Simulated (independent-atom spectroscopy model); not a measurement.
**K₄BeP₂: microprobe k-ratios**

Material: K₄BeP₂, density 1.667 g/cm³ (from a cell in the Crystallography Open Database). k-ratios are calculated against notional pure-element standards by Monte Carlo with 8000 tracks; absorption is included, secondary fluorescence is not, and H to Be give no line.

Input settings:

```yaml
task: "epma"
elements: ["K", "Be", "P"]
counts: [4, 1, 2]
density: 1.667   # g/cm^3
beam_energy: 25.0   # keV
take_off_angle: 40   # deg
```

Beam 25 keV at normal incidence, take-off angle 40°.

```
line  mass share (%)  k-ratio  k / mass fraction  escaping fraction  mean depth (nm)
K Kα            68.8    0.609               0.89               0.80             2500
P Kα            27.3    0.239               0.88               0.71             2600
```

Run: 1.4 s of CPU time on 1 thread of Intel(R) Xeon(R) Processor @ 2.60GHz (shared host), peak memory 0.87 GiB. The time includes the standards where they had not yet been cached.
